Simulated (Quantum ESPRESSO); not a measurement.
A calculation with Quantum ESPRESSO 7.5 of ZrN (native input, structure typed inline):

pw.in

```
&CONTROL
  calculation = 'scf'
  prefix = 'pwscf'
  outdir = './tmp'
  pseudo_dir = './pseudo'
  tprnfor = .true.
  tstress = .true.
  disk_io = 'low'
/
&SYSTEM
  ibrav = 0
  nat = 4
  ntyp = 2
  ecutwfc = 60
  ecutrho = 480
  nbnd = 25
  occupations = 'smearing'
  smearing = 'fd'
  degauss = 0.00367493
/
&ELECTRONS
  conv_thr = 8d-10
  electron_maxstep = 120
  mixing_beta = 0.5
/
ATOMIC_SPECIES
Zr    91.2240 Zr_pbe_v1.uspp.F.UPF
N     14.0070 N.pbe-n-radius_5.UPF
CELL_PARAMETERS angstrom
   3.1872461441    0.0000000000    0.0000000000
  -1.5936230721    2.7602361289    0.0000000000
   0.0000000000    0.0000000000    5.4901714900
ATOMIC_POSITIONS crystal
Zr     0.6666666667    0.3333333333    0.7500000000
Zr     0.3333333333    0.6666666667    0.2500000000
N      0.0000000000    0.0000000000    0.5000000000
N      0.0000000000    0.0000000000    0.0000000000
K_POINTS automatic
10 10 5 0 0 0
```

Contents of pp_density.in:

```
&INPUTPP
  prefix = 'pwscf'
  outdir = './tmp'
  filplot = 'density.dat'
  plot_num = 0
/
&PLOT
  nfile = 1
  filepp(1) = 'density.dat'
  iflag = 3
  output_format = 6
  fileout = 'density.cube'
/
```

Contents of pp_potential.in:

```
&INPUTPP
  prefix = 'pwscf'
  outdir = './tmp'
  filplot = 'potential.dat'
  plot_num = 11
/
&PLOT
  nfile = 1
  filepp(1) = 'potential.dat'
  iflag = 3
  output_format = 6
  fileout = 'potential.cube'
/
```

Potentials or basis: SSSP 1.3 efficiency PBE.

Launch:

```sh
$ OMP_NUM_THREADS=1 pw.x -in pw.in > pw.out
$ OMP_NUM_THREADS=1 pp.x -in pp_density.in > pp_density.out
$ OMP_NUM_THREADS=1 pp.x -in pp_potential.in > pp_potential.out
```

The cell comes from a database or a generator and needn't be the stable form of this composition.

Task: Write the same calculation in another form: ASE script, structure typed inline.

Result: As run:

File run.py:

```python
import numpy as np
from ase.calculators.espresso import Espresso, EspressoProfile
from ase import Atoms

atoms = Atoms(['Zr', 'Zr', 'N', 'N'],
              cell=[[3.1872461441, 0.0, 0.0], [-1.5936230721, 2.7602361289, 0.0], [0.0, 0.0, 5.49017149]],
              scaled_positions=[[0.6666666667, 0.3333333333, 0.75], [0.3333333333, 0.6666666667, 0.25], [0.0, 0.0, 0.5], [0.0, 0.0, 0.0]],
              pbc=True)

input_data = {
    'control': {'calculation': 'scf', 'prefix': 'pwscf', 'outdir': './tmp', 'tprnfor': True, 'tstress': True, 'disk_io': 'nowf'},
    'system': {'ecutwfc': 60.0, 'ecutrho': 480.0, 'nbnd': 25, 'occupations': 'smearing', 'smearing': 'fd', 'degauss': 0.00367493},
    'electrons': {'conv_thr': 8e-10, 'electron_maxstep': 120, 'mixing_beta': 0.5},
}
pseudopotentials = {'Zr': 'Zr_pbe_v1.uspp.F.UPF', 'N': 'N.pbe-n-radius_5.UPF'}
profile = EspressoProfile(command='pw.x', pseudo_dir='pseudo')
dft = Espresso(profile=profile, input_data=input_data, pseudopotentials=pseudopotentials, kpts=(10, 10, 5), koffset=(0, 0, 0))
atoms.calc = dft

print(f'energy {atoms.get_potential_energy():.8f} eV')
print('forces (eV/A)')
print(np.round(atoms.get_forces(), 6))
print('stress (eV/A^3, Voigt)')
print(np.round(atoms.get_stress(), 8))
print(f'Fermi level {dft.get_fermi_level():.4f} eV')
```

Potentials or basis: SSSP 1.3 efficiency PBE.

The run is started by

```console
$ OMP_NUM_THREADS=1 python run.py
```

Both were run:

|  | native input, structure typed inline | ASE script, structure typed inline |
| --- | --- | --- |
| Pressure | 0.4 GPa | 0.4 GPa |
| Band gap on the k mesh | none (metal or under the smearing width) | none (metal or under the smearing width) |

Keys that steer only the numerical path or the files written may differ.

Time and hardware: of two timed runs behind this (PBE single point; inputs of 4 atoms), the shorter needed 76 s of wall time and the longer 1.7 min, on one thread of Intel Xeon Platinum 8259CL (Skylake/Cascade Lake). The hosts were shared with other jobs.
